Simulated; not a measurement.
Settings compared: LaB₂C₂

Launch command:

```bash
dft run input.yaml --threads 1 --pin off --max-ram 2560MiB --backend cpu --events-out ev --progress --plain --runs-dir out
```

input.yaml:

```yaml
crystal:
  lattice:
    - [3.783673, 0.0, 0.0]
    - [0.0, 3.783673, 0.0]
    - [0.0, 0.0, 7.844652]
  atoms:
    - { symbol: C, position: [0.173, 0.5, 0.25] }
    - { symbol: C, position: [0.5, 0.827, 0.75] }
    - { symbol: C, position: [0.827, 0.5, 0.25] }
    - { symbol: C, position: [0.5, 0.173, 0.75] }
    - { symbol: La, position: [0.0, 0.0, 0.0] }
    - { symbol: La, position: [0.0, 0.0, 0.5] }
    - { symbol: B, position: [0.5, 0.226, 0.25] }
    - { symbol: B, position: [0.226, 0.5, 0.75] }
    - { symbol: B, position: [0.5, 0.774, 0.25] }
    - { symbol: B, position: [0.774, 0.5, 0.75] }
  symmetry: { tolerance: 0.0003 }
kpoints:
  mp_grid: { grid: [5, 5, 3], shift: [0, 0, 0] }
magnetization:
  spin_polarized: false
scf:
  occupations: { method: fermi_dirac }
hamiltonian:
  pseudopotentials: { kind: paw }
  xc: pbe
basis:
  ecutwfc: 420
output:
  forces: true
  stress: true
  eigenvalues: true
```

Origin of the cell: a database entry, scaled a little.

The smearing width isn't typed, so it takes its default of 0.1 eV.

Output of this run (shortened):

```
Pseudopotentials: kind: paw
Pseudopotential: C, paw, valence charge 4, recommended cutoff 420 eV (normal), C.paw
Pseudopotential: La, paw, valence charge 11, recommended cutoff 420 eV (normal), La.paw
Pseudopotential: B, paw, valence charge 3, recommended cutoff 420 eV (normal), B.paw
Functional definition: PBE
  exchange = pbe_x(kappa = kappa, mu = beta*pi^2/3)
  correlation = pbe_c(beta = beta)
Crystal: 10 atoms, lattice volume = 112.305 Å³
Basis set: ecut = 420 eV, 2179 PW (Γ), exchange–correlation on 54×54×108 points (8 copies of the dense FFT grid, shifted against one another)
Bands: 35, of which v1, the nominal top of the filled ones, is band 25 counted from 1 (24 counted from 0)
Symmetry: 16 space group operations
Space group: P42/mmc (ITA 131), of the structure as read, at distance tolerance 1.4e-3 Å
[… 7 lines left out …]
Initial density: superposition of atomic densities (neutral atoms: chi_scale 0, normalization atom), corrected by the library's trained network
Functional: x = pbe(κ = 0.804, μ = 0.219515), c = pbe(β = 0.066725)
SCF iter   1: F=—  HF=-14130.107517 eV  Δρ=3.78e-3  dr2=1.87e-2
SCF iter   2: F=—  HF=-14130.105518 eV  Δρ=1.97e-3  dr2=4.58e-3
SCF iter   3: F=—  HF=-14130.105163 eV  Δρ=4.01e-4  dr2=2.15e-4
SCF iter   4: F=—  HF=-14130.105145 eV  Δρ=9.88e-5  dr2=1.08e-5
SCF iter   5: F=—  HF=-14130.105154 eV  Δρ=2.15e-5  dr2=9.39e-7
SCF iter   6: F=—  HF=-14130.105154 eV  Δρ=7.82e-6  dr2=1.33e-7
SCF iter   7: F=-14130.105154 eV  HF=-14130.105154 eV  Δρ=2.83e-6  dr2=1.23e-8
SCF 1 converged in 7 iterations: F = -14130.105154 eV  dr2 = 1.23e-8
SCF converged after 7 iterations
Free energy (F): -14130.105154 eV
Harris-Foulkes:  -14130.105154 eV  (|F-HF|=2.78e-9)
Internal energy: -14130.001874 eV  (E = F + TS)
E sigma→0 (E₀):  -14130.053514 eV
Entropy (-TS):   -0.103279 eV (-10.328 meV/atom)
Fermi energy:    12.773054 eV
--- Per-component energies (eV) ---
  E_band       = 72.099105
  E_kinetic    = 958.202264
  E_local      = -1016.927758  (includes V_loc(G=0)·N_el)
  E_nonlocal   = 349.641838
  E_hartree    = 321.683998
  E_xc         = -606.068737
  E_vxc        = -694.804419  (∫ρ·V_xc dr)
  E_paw        = -11546.835983  (= ΣΔE_a)
  E_vpaw       = -167.381512  (= ΣTr[D̂ρ^β])
  E_aug_tail   = 0.000023  (compensation charges beyond the density's cutoff)
  E_ewald      = -2589.697519
  E_smearing   = -0.103279  (= −TS)
  Σ components = -14130.105154   (vs F -14130.105154, Δ=0.00e0)
--- Forces (eV/Å), atoms counted from 1 ---
  atom   1  C      5.174978     0.000000     0.000000
  atom   2  C      0.000000    -5.174978     0.000000
  atom   3  C     -5.174978     0.000000     0.000000
[… 2 lines left out …]
  atom   6  La     0.000000     0.000000     0.000000
  atom   7  B      0.000000    -0.864352     0.000000
  atom   8  B     -0.864352     0.000000     0.000000
  atom   9  B      0.000000     0.864352     0.000000
  atom  10  B      0.864352     0.000000     0.000000
  max |Σ_I F_I| component: 6.66e-16 eV/Å
--- Stress (GPa, compression-positive) ---
       12.577782       0.000000       0.000000
        0.000000      12.577782       0.000000
        0.000000       0.000000       6.037641
  P = ⅓ Tr σ = 10.3977 GPa (103.977 kbar)
```

The same input was run again with these changes:

1. `scf.occupations.width` default → 0.005; `scf.lower_state_search` default → standard
2. `scf.occupations.method` fermi_dirac → tetrahedron_uncorrected
3. `hamiltonian.hubbard` default → { sites: [{ species: La, l: f, u_eff: 3.0 }], double_counting: amf }; `kpoints.mp_grid.grid` [5, 5, 3] → [2, 2, 1]
4. `total_charge` default → -1; `scf.lower_state_search` default → "off"; `scf.mixing.algorithm` default → msr1; `scf.mixing.beta` default → 0.05

```json
{"run": "base", "end": "converged", "SCF iterations": "7", "P (GPa)": "10.40", "max force component (eV/Å)": "5.175", "moment (μB)": "–", "ΔE(σ→0) (meV/atom)": "0"}
{"run": "1", "end": "converged", "SCF iterations": "6", "P (GPa)": "10.46", "max force component (eV/Å)": "5.239", "moment (μB)": "–", "ΔE(σ→0) (meV/atom)": "0.34"}
{"run": "2", "end": "converged", "SCF iterations": "7", "P (GPa)": "10.35", "max force component (eV/Å)": "5.076", "moment (μB)": "–", "ΔE(σ→0) (meV/atom)": "8.46"}
{"run": "3", "end": "converged", "SCF iterations": "9", "P (GPa)": "8.57", "max force component (eV/Å)": "3.728", "moment (μB)": "–", "ΔE(σ→0) (meV/atom)": "–"}
{"run": "4", "end": "converged", "SCF iterations": "9", "P (GPa)": "–", "max force component (eV/Å)": "5.640", "moment (μB)": "–", "ΔE(σ→0) (meV/atom)": "–"}
```

Energies are compared only where functional, datasets, charge and starting cell are the same.

Not properties of the system: run 3 (too coarse or loose: `kpoints.mp_grid.grid` = [2, 2, 1]).

Caveats of the base run: no spin-orbit coupling, though heavy elements are present; the database entry stands far from equilibrium and may be faulty; the k mesh is coarse if the cell is a metal.

Run 4: charged cell with a uniform background, whose pressure depends on convention; no moments, though an odd count or open d shells may carry them.

The base run took 8.3 s on 1 thread of Arm Neoverse N1, on a shared host, peak memory 0.39 GiB, from the program's own first density.
